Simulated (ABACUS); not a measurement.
# TlCl (Pm-3m) in ABACUS: reference runs

Reference runs on TlCl: the cell as given and a disturbed copy.

Program: ABACUS 3.10.1. These are calculated values, not measurements. Logs are shortened: lines on timing, memory, paths and dates and some standing lists are left out, and cuts for length are marked.

## Step 1: Starting point

It takes space group Pm-3m (No. 221, cubic). Conventional cell: a = 3.834 Å, b = 3.834 Å, c = 3.834 Å, α = 90.00°, β = 90.00°, γ = 90.00°. Around Tl (site symmetry m-3m) lie 8 Cl at 3.32 Å. Cl (site symmetry m-3m) is surrounded by 8 Tl at 3.32 Å.

## Step 2: Single point, PBE

INPUT

```
INPUT_PARAMETERS
suffix              TlCl
calculation         scf
basis_type          pw
pseudo_dir          ./
symmetry            1
dft_functional      pbe
ecutwfc             61
pseudo_rcut         10
nspin               1
nbands              14
ks_solver           dav
smearing_method     fd
smearing_sigma      0.00367493
scf_thr             1e-08
scf_nmax            100
mixing_type         broyden
mixing_beta         0.7
cal_force           1
cal_stress          1
kpar                4
```

STRU

```
ATOMIC_SPECIES
Tl 204.3800 Tl.upf
Cl 35.4500 Cl.upf

LATTICE_CONSTANT
1.8897261246

LATTICE_VECTORS
3.8340000000 0.0000000000 0.0000000000
0.0000000000 3.8340000000 0.0000000000
0.0000000000 0.0000000000 3.8340000000

ATOMIC_POSITIONS
Direct

Tl
0.0
1
0.0000000000 0.0000000000 0.0000000000 1 1 1

Cl
0.0
1
0.5000000000 0.5000000000 0.5000000000 1 1 1
```

KPT

```
K_POINTS
0
Gamma
7 7 7 0 0 0
```

Potentials or basis: PseudoDojo NC SR 0.4.1 PBE standard, plane waves.

The run is started by

```bash
OMP_NUM_THREADS=1 mpirun -np 4 abacus > log
```

running log:

```text
ABACUS v3.10.1

               Atomic-orbital Based Ab-initio Computation at UStc

 ------------------------------------------------------------------------------------

 READING GENERAL INFORMATION
                           global_out_dir = OUT.TlCl/
                           global_in_card = INPUT
                               pseudo_dir = ./
                              orbital_dir =
                                    DSIZE = 4
                                    GSIZE = 1

 READING UNITCELL INFORMATION
                                    ntype = 2
                  lattice constant (Bohr) = 1.88973
              lattice constant (Angstrom) = 1

 READING ATOM TYPE 1
                               atom label = Tl
                      L=0, number of zeta = 1
                      L=1, number of zeta = 1
                      L=2, number of zeta = 1
             number of atom for this type = 1

 READING ATOM TYPE 2
                               atom label = Cl
                      L=0, number of zeta = 1
                      L=1, number of zeta = 1
                      L=2, number of zeta = 1
             number of atom for this type = 1

                        TOTAL ATOM NUMBER = 2
DIRECT COORDINATES
    atom                   x                   y                   z     mag                  vx                  vy                  vz
taud_Tl1            0.0000000000        0.0000000000        0.0000000000  0.0000        0.0000000000        0.0000000000        0.0000000000
taud_Cl1            0.5000000000        0.5000000000        0.5000000000  0.0000        0.0000000000        0.0000000000        0.0000000000

                          Volume (Bohr^3) = 380.323
                             Volume (A^3) = 56.358

 Lattice vectors: (Cartesian coordinate: in unit of a_0)
               +3.834                  +0                  +0
                   +0              +3.834                  +0
                   +0                  +0              +3.834
 Reciprocal vectors: (Cartesian coordinate: in unit of 2 pi/a_0)
            +0.260824                  -0                  +0
                   -0           +0.260824                  -0
                   +0                  -0           +0.260824
 The esolver type has been set to : ksdft_pw

                PAO radial cut off (Bohr) = 10

 Read in pseudopotential file is Tl.upf
                     pseudopotential type = NC
          exchange-correlation functional = PBE
                 nonlocal core correction = 1
                        valence electrons = 13
                                     lmax = 2
                           number of zeta = 3
                     number of projectors = 6
                           L of projector = 0
[... 5 lines left out ...]
                PAO radial cut off (Bohr) = 10

 Read in pseudopotential file is Cl.upf
                     pseudopotential type = NC
          exchange-correlation functional = PBE
                 nonlocal core correction = 1
                        valence electrons = 7
                                     lmax = 2
                           number of zeta = 2
                     number of projectors = 6
                           L of projector = 0
                           L of projector = 0
                           L of projector = 1
                           L of projector = 1
                           L of projector = 2
                           L of projector = 2
     initial pseudo atomic orbital number = 13

 SETUP THE ELECTRONS NUMBER
            electron number of element Tl = 13
      total electron number of element Tl = 13
            electron number of element Cl = 7
      total electron number of element Cl = 7
            AUTOSET number of electrons:  = 20
                           occupied bands = 10
                                   NBANDS = 14
                                   NLOCAL = 18

%%%%%%%%%%%%%%%%%%%%%%%%%%%%%%%%%%%%%%%%%%%%%%%%%%%%%%%%%%%%%%%%%%%%%%%%%%%%%%%%%%%%%%%%%%%%%%%%%%%%%%%%%%
 Warning: the number of valence electrons in pseudopotential > 3 for Tl: [Xe] 4f14 5d10 6s2 6p1
 Pseudopotentials with additional electrons can yield (more) accurate outcomes, but may be less efficient.
 If you're confident that your chosen pseudopotential is appropriate, you can safely ignore this warning.
%%%%%%%%%%%%%%%%%%%%%%%%%%%%%%%%%%%%%%%%%%%%%%%%%%%%%%%%%%%%%%%%%%%%%%%%%%%%%%%%%%%%%%%%%%%%%%%%%%%%%%%%%%

 SETUP THE PLANE WAVE BASIS
 energy cutoff for charge/potential (unit:Ry) = 244
            fft grid for charge/potential = [ 40, 40, 40 ]
                        fft grid division = [ 1, 1, 1 ]
        big fft grid for charge/potential = [ 40, 40, 40 ]
                                     nbxx = 64000
                                     nrxx = 64000

 SETUP PLANE WAVES FOR CHARGE/POTENTIAL
                    number of plane waves = 24405
                         number of sticks = 1009

 PARALLEL PW FOR CHARGE/POTENTIAL
     PROC   COLUMNS(POT)             PW
        1           1009          24405
 --------------- sum -------------------
[... 55 lines left out ...]
                       right hand lattice = 1
                        ROTATION MATRICES = 48
                               nkstot_ibz = 20
K-POINTS REDUCTION ACCORDING TO SYMMETRY
     IBZ    DIRECT_X    DIRECT_Y    DIRECT_Z  WEIGHT  ibz2bz
       1  0.00000000  0.00000000  0.00000000  0.0029       0
       2  0.14285714  0.00000000  0.00000000  0.0175       1
       3  0.28571429  0.00000000  0.00000000  0.0175       2
       4  0.42857143  0.00000000  0.00000000  0.0175       3
       5  0.14285714  0.14285714  0.00000000  0.0350       8
       6  0.28571429  0.14285714  0.00000000  0.0700       9
[... 12 lines left out ...]
      19  0.42857143  0.28571429  0.42857143  0.0700     122
      20  0.42857143  0.42857143  0.42857143  0.0233     171

                               nkstot now = 20
[... K-POINTS DIRECT COORDINATES: 20 rows ...]

           k-point number in this process = 5
       minimum distributed K point number = 5
[... stars of the k points ...]

[... K-POINTS CARTESIAN COORDINATES: 5 rows ...]

[... K-POINTS DIRECT COORDINATES: 5 rows ...]

 SETUP PLANE WAVES FOR WAVE FUNCTIONS
     energy cutoff for wavefunc (unit:Ry) = 61
              fft grid for wave functions = [ 40, 40, 40 ]
                    number of plane waves = 3575
                         number of sticks = 285

 PARALLEL PW FOR WAVE FUNCTIONS
     PROC   COLUMNS(POT)             PW
        1            285           3575
 --------------- sum -------------------
        1            285           3575

 SETUP NONLOCAL PSEUDOPOTENTIALS IN PLANE WAVE BASIS
 Tl non-local projectors:
 projector 1 L=0
 projector 2 L=0
 projector 3 L=1
 projector 4 L=1
 projector 5 L=2
 projector 6 L=2
 Cl non-local projectors:
 projector 1 L=0
 projector 2 L=0
 projector 3 L=1
 projector 4 L=1
 projector 5 L=2
 projector 6 L=2
      TOTAL NUMBER OF NONLOCAL PROJECTORS = 36

 Init Non-Local PseudoPotential table :
 Init Non-Local-Pseudopotential done.

                                     npwx = 3071

 Make real space PAO into reciprocal space.
       max mesh points in Pseudopotential = 1001
     dq(describe PAO in reciprocal space) = 0.01
                                    max q = 942

 number of pseudo atomic orbitals for Tl is 3
WARNING: norm of atomic wavefunction # 2 of atomic type Tl is 0.999997, renormalized
WARNING: norm of atomic wavefunction # 3 of atomic type Tl is 0.997511, renormalized

 number of pseudo atomic orbitals for Cl is 2

 -------------------------------------------
 SELF-CONSISTENT
 -------------------------------------------
                                 init_chg = atomic

 PW ALGORITHM --------------- ION=   1  ELEC=   1--------------------------------
 Notice: Threshold on eigenvalues was too large.
 hsover_error=0.2 > DRHO=0.0891083
 Origin diag ethr = 0.01
 New diag ethr = 0.000445542

 Density error is 0.0875694846495
                          Error Threshold = 0.000445541530499
----------------------------------------------------------
     Energy           Rydberg                 eV
----------------------------------------------------------
 E_KohnSham     -154.5290762215      -2102.4759432892
 E_Harris       -154.6901694551      -2104.6677291747
 E_Fermi        0.4573138874         6.2220746437
----------------------------------------------------------
[... 87 lines left out ...]
 Density error is 2.27683787405e-11
                          Error Threshold = 7.22294942986e-11
----------------------------------------------------------
     Energy           Rydberg                 eV
----------------------------------------------------------
 E_KohnSham     -154.5550182453      -2102.8289026296
 E_KS(sigma->0) -154.5550182453      -2102.8289026296
 E_Harris       -154.5550452319      -2102.8292698011
 E_band         -2.5490699815        -34.6818763486
 E_one_elec     -29.4400190654       -400.5520085184
 E_Hartree      27.7349189922        377.3529318622
 E_xc           -47.3342462678       -644.0154597769
 E_Ewald        -105.5156719043      -1435.6143661965
 E_entropy(-TS) -0.0000000000        -0.0000000000
 E_descf        0.0000000000         0.0000000000
 E_exx          0.0000000000         0.0000000000
 E_Fermi        0.4854544654         6.6049468492
----------------------------------------------------------

 charge density convergence is achieved
 final etot is -2102.8289026 eV
 EFERMI = 6.6049468492 eV

 STATE ENERGY(eV) AND OCCUPATIONS    NSPIN == 1
 1/5 kpoint (Cartesian) = 0.0000 0.0000 0.0000 (3071 pws)
       1       -8.37431     0.00583090
       2       -4.52583     0.00583090
       3       -4.52583     0.00583090
       4       -4.28035     0.00583090
       5       -4.28035     0.00583090
       6       -4.28035     0.00583090
       7       0.845429     0.00583090
       8        3.88137     0.00583090
       9        3.88137     0.00583090
      10        3.88137     0.00583090
      11        13.2075    2.61151e-60
      12        13.2230    1.91381e-60
      13        13.2230    1.91381e-60
      14        13.2230    1.91381e-60
[... 51 lines left out ...]
       2       -4.50571      0.0699708
       3       -4.47307      0.0699708
       4       -4.30734      0.0699708
       5       -4.29635      0.0699708
       6       -4.29136      0.0699708
       7       0.591479      0.0699708
       8        3.58532      0.0699708
       9        4.02249      0.0699708
      10        4.50714      0.0699708
      11        11.0715    1.11837e-40
      12        11.7385    1.80046e-46
      13        12.8603    3.24798e-56
      14        13.9820    5.87334e-66

------------------------------------------------------------------------------------------
 TOTAL-FORCE (eV/Angstrom)
------------------------------------------------------------------------------------------
                       Tl1         0.0000000000         0.0000000000         0.0000000000
                       Cl1         0.0000000000         0.0000000000         0.0000000000
------------------------------------------------------------------------------------------

----------------------------------------------------------------
 TOTAL-STRESS (KBAR)
----------------------------------------------------------------
        12.2817598054         0.0000000000        -0.0000000000
        -0.0000000000        12.2817598054        -0.0000000000
         0.0000000000        -0.0000000000        12.2817598054
----------------------------------------------------------------
 TOTAL-PRESSURE: 12.281760 KBAR

 --------------------------------------------
 !FINAL_ETOT_IS -2102.8289026296006341 eV
 --------------------------------------------
```

It took 3.7 s on 4 MPI ranks of Intel Xeon Platinum 8559C (Emerald Rapids), shared host; peak memory 0.32 GiB.

Results:

```
Free energy            : -2102.8289 eV
Pressure               : 1.2 GPa
Band gap on the k mesh : 2.54 eV, direct
```

Caveat: spin-orbit coupling is left out, which as a rule narrows the gap of such compounds by several tenths of an eV; an odd mesh through Γ misses points on the zone boundary, where band edges often lie. As with any semilocal functional, this PBE gap is likely too small.

## Step 3: Single point, PBE (atoms moved at random, drawn with an rms of 0.05 Å)

INPUT: that of step 2 with these lines changed.

```diff
@@ -20,2 +20,4 @@
 cal_stress          1
-kpar                4
+out_chg             1
+out_pot             2
+out_elf             1
```

STRU: that of step 2 with these lines changed.

```diff
@@ -18,3 +18,3 @@
 1
-0.0000000000 0.0000000000 0.0000000000 1 1 1
+-0.0100740000 0.0085560000 0.0146510000 1 1 1
 
@@ -23,2 +23,2 @@
 1
-0.5000000000 0.5000000000 0.5000000000 1 1 1
+0.4974190000 0.5070550000 0.4963650000 1 1 1
```

KPT is that of step 2.

Potentials or basis: PseudoDojo NC SR 0.4.1 PBE standard, plane waves.

The run is started by

```bash
OMP_NUM_THREADS=1 mpirun -np 4 abacus > log
```

running log:

```text
ABACUS v3.10.1

               Atomic-orbital Based Ab-initio Computation at UStc

 ------------------------------------------------------------------------------------

 READING GENERAL INFORMATION
                           global_out_dir = OUT.TlCl/
                           global_in_card = INPUT
                               pseudo_dir = ./
                              orbital_dir =
                                    DSIZE = 4
                                    GSIZE = 1

 READING UNITCELL INFORMATION
                                    ntype = 2
                  lattice constant (Bohr) = 1.88973
              lattice constant (Angstrom) = 1

 READING ATOM TYPE 1
                               atom label = Tl
                      L=0, number of zeta = 1
[... 456 lines left out ...]
       6       -4.28925      0.0116618
       7       0.591825      0.0116618
       8        3.58032      0.0116618
       9        4.02127      0.0116618
      10        4.50627      0.0116618
      11        11.0697    1.75368e-41
      12        11.7411    2.57944e-47
      13        12.8396    7.41408e-57
      14        14.0154    4.54633e-67

[... levels at 166 further k points ...]

------------------------------------------------------------------------------------------
 TOTAL-FORCE (eV/Angstrom)
------------------------------------------------------------------------------------------
                       Tl1         0.0082279814        -0.0016440291        -0.0199207417
                       Cl1        -0.0082279814         0.0016440291         0.0199207417
------------------------------------------------------------------------------------------

----------------------------------------------------------------
 TOTAL-STRESS (KBAR)
----------------------------------------------------------------
        12.6779124036        -0.0122804552        -0.1466045964
        -0.0122804552        12.6668692984         0.0294946673
        -0.1466045964         0.0294946673        12.7323747383
----------------------------------------------------------------
 TOTAL-PRESSURE: 12.692385 KBAR

 --------------------------------------------
 !FINAL_ETOT_IS -2102.8281085348658053 eV
 --------------------------------------------
```

stdout:

```text
ABACUS v3.10.1

               Atomic-orbital Based Ab-initio Computation at UStc

%%%%%%%%%%%%%%%%%%%%%%%%%%%%%%%%%%%%%%%%%%%%%%%%%%%%%%%%%%%%%%%%%%%%%%%%%%%%%%%%%%%%%%%%%%%%%%%%%%%%%%%%%
 Warning: the number of valence electrons in pseudopotential > 3 for Tl: [Xe] 4f14 5d10 6s2 6p1
[... 34 lines left out ...]
 TOTAL-STRESS (KBAR)
----------------------------------------------------------------
        12.6779124036        -0.0122804552        -0.1466045964
        -0.0122804552        12.6668692984         0.0294946673
        -0.1466045964         0.0294946673        12.7323747383
----------------------------------------------------------------
 TOTAL-PRESSURE: 12.692385 KBAR
```

It took 26 s on 4 MPI ranks of Intel Xeon Platinum 8559C (Emerald Rapids), shared host; peak memory 0.4 GiB.

What came out:

| Item | Value |
| --- | --- |
| Free energy | -2102.8281 eV |
| Pressure | 1.3 GPa |
| Largest force | 0.022 eV/Å |
| Band gap on the k mesh | 2.54 eV, indirect (least direct gap 2.55 eV) |

Forces in eV/Å, atoms in the order of the input:
```
Tl   0.008 -0.002 -0.020
Cl  -0.008  0.002  0.020
```

Caveat: spin-orbit coupling is left out, which as a rule narrows the gap of such compounds by several tenths of an eV; an odd mesh through Γ misses points on the zone boundary, where band edges often lie.
